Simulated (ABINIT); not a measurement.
Cl:

```
Cl
1.0
     3.14500   -2.25000    0.00000
     3.14500    2.25000    0.00000
     0.00000    0.00000    8.21000
Cl
4
Direct
  0.37000 0.63000 0.40000
  0.13000 0.87000 0.90000
  0.63000 0.37000 0.60000
  0.87000 0.13000 0.10000
```

- Program: ABINIT 10.8.3 (patched build)
- Task: relaxation of cell and atoms
- Functional: LDA
- Potentials or basis: JTH PAW LDA v2.0
- Cutoff: 680 eV
- k mesh: 7 × 7 × 4
- Occupations: fermi-dirac, width 0.05 eV
- Spin: no spin polarisation

At the start: pressure -2.3 GPa; volume 29.05 Å³/atom.

Question: How do energy, volume and symmetry change on relaxing?

Answer: Over 28 steps the energy falls by 85.9 meV/atom and the volume is 22.36 Å³/atom (-23.0 %); space group Cmce (No. 64, to 0.05 Å).

Step by step:
| step | energy change (eV) | largest force (eV/Å) | pressure (GPa) | volume (Å³) |
| --- | --- | --- | --- | --- |
| 1 | 0.0000 | 0.1592 | -2.29 | 116.19 |
| 2 | -0.0127 | 0.0876 | -1.98 | 115.38 |
| 3 | -0.0519 | 0.6819 | -0.69 | 111.04 |
| 4 | -0.0787 | 0.9168 | -0.06 | 107.83 |
| 5 | -0.1728 | 1.3857 | 2.08 | 95.59 |
| 6 | -0.2252 | 1.1450 | 3.30 | 88.48 |
| 7 | -0.2988 | 0.3168 | 1.03 | 89.22 |
| 8 | -0.3073 | 0.0717 | 0.00 | 90.20 |
| 9 | -0.3084 | 0.0717 | -0.04 | 89.86 |
| 10 | -0.3106 | 0.1038 | -0.13 | 89.38 |
| 11 | -0.3148 | 0.1607 | -0.17 | 88.53 |
| 12 | -0.3213 | 0.1902 | -0.22 | 87.84 |
| 13 | -0.3251 | 0.2228 | 0.12 | 86.09 |
| 14 | -0.3319 | 0.1432 | -0.16 | 87.71 |
| 15 | -0.3335 | 0.0590 | 0.01 | 88.07 |
| 16 | -0.3343 | 0.0649 | 0.13 | 88.14 |
| 17 | -0.3348 | 0.0757 | 0.20 | 88.08 |
| 18 | -0.3364 | 0.1031 | 0.36 | 88.04 |
| 19 | -0.3381 | 0.1152 | 0.43 | 88.23 |
| 20 | -0.3409 | 0.0893 | 0.36 | 88.89 |
| 21 | -0.3426 | 0.0125 | 0.10 | 89.76 |
| 22 | -0.3430 | 0.0131 | -0.03 | 89.92 |
| 23 | -0.3430 | 0.0154 | -0.03 | 89.84 |
| 24 | -0.3431 | 0.0177 | -0.04 | 89.79 |
| 25 | -0.3433 | 0.0243 | -0.05 | 89.61 |
| 26 | -0.3435 | 0.0231 | -0.05 | 89.49 |
| 27 | -0.3437 | 0.0117 | -0.02 | 89.40 |
| 28 | -0.3437 | 0.0035 | -0.01 | 89.44 |

Final structure:
```
Cl
1.0
     3.09987   -1.85063    0.00000
     3.09987    1.85063    0.00000
     0.00000    0.00000    7.79537
Cl
4
Direct
  0.36178 0.63822 0.38618
  0.13822 0.86178 0.88618
  0.63822 0.36178 0.61382
  0.86178 0.13822 0.11382
```

Caveat: the volume moved by over 15 %.

Time and hardware: the LDA cell relaxation behind this (4 atoms in its input) took 13 min on 4 MPI ranks of Arm Neoverse V2. Command: `mpirun --bind-to none -np 4 abinit run.abi > log 2>&1`. The host was shared with other jobs, which can slow a run.
